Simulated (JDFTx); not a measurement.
The system is KMnF3.

```
Mn K F
1.0
     4.18930    0.00000    0.00000
     0.00000    4.18930    0.00000
     0.00000    0.00000    4.18930
Mn K F
1 1 3
Cartesian
  0.0000 0.0000 0.0000
  2.0947 2.0947 2.0947
  0.0000 0.0000 2.0947
  0.0000 2.0947 0.0000
  2.0947 0.0000 0.0000
```

| Quantity | Value |
| --- | --- |
| Program | JDFTx 1.7.0 (patched build) |
| Task | relaxation of cell and atoms |
| Functional | LDA |
| Potentials or basis | PseudoDojo-SR-LDA-0.4.1-standard with smoothed tails |
| Cutoff | 1306 eV |
| Density cutoff | 10449 eV |
| k mesh | 3 × 3 × 3 |
| Occupations | fermi-dirac, width 0.05 eV |
| Spin | collinear spin, ferromagnetic start |
| Starting moments | [4.0, 0.0, 0.0, 0.0, 0.0] μB |

At the start: pressure -4.8 GPa; volume 14.70 Å³/atom.

Q: Where does the relaxation end?

A: Over 6 steps the energy falls by 15.7 meV/atom and the volume is 13.73 Å³/atom (-6.6 %); space group Pm-3m (No. 221, to 0.05 Å); moment 5.00 μB per cell.

Step by step:
| step | energy change (eV) | largest force (eV/Å) | pressure (GPa) | volume (Å³) |
| --- | --- | --- | --- | --- |
| 1 | 0.0000 | 0.0000 | -4.85 | 73.52 |
| 2 | -0.0241 | 0.0000 | -4.12 | 72.66 |
| 3 | -0.0779 | 0.0000 | 0.42 | 68.32 |
| 4 | -0.0784 | 0.0000 | -0.01 | 68.67 |
| 5 | -0.0784 | 0.0000 | 0.00 | 68.66 |
| 6 | -0.0784 | 0.0000 | 0.00 | 68.66 |

Final structure:
```cif
data_structure
_symmetry_space_group_name_H-M 'P 1'
_symmetry_Int_Tables_number 1
_cell_length_a 4.0949
_cell_length_b 4.0949
_cell_length_c 4.0949
_cell_angle_alpha 90.000
_cell_angle_beta 90.000
_cell_angle_gamma 90.000
_cell_volume 68.66
loop_
_atom_site_label
_atom_site_type_symbol
_atom_site_fract_x
_atom_site_fract_y
_atom_site_fract_z
_atom_site_occupancy
Mn1 Mn 0.00000 0.00000 0.00000 1
K1 K 0.50000 0.50000 0.50000 1
F1 F 0.00000 0.00000 0.50000 1
F2 F 0.00000 0.50000 0.00000 1
F3 F 0.50000 0.00000 0.00000 1
```

Caveat: the k mesh is coarse (spacing up to 0.50 Å⁻¹), so the values aren't converged; the plane waves are those of the starting cell, so after so large a change of volume the result is rough; a cell with one magnetic atom can't hold antiferromagnetic order, which such compounds often take.

Run time: the LDA cell relaxation behind this (5 atoms in its input) needed 5 min (wall time) on 2 threads of AMD EPYC 7R43 (Zen 3). The command was `jdftx -c 2 -i KMnF3.in -o KMnF3.out`. The host was shared, so the time is rough.
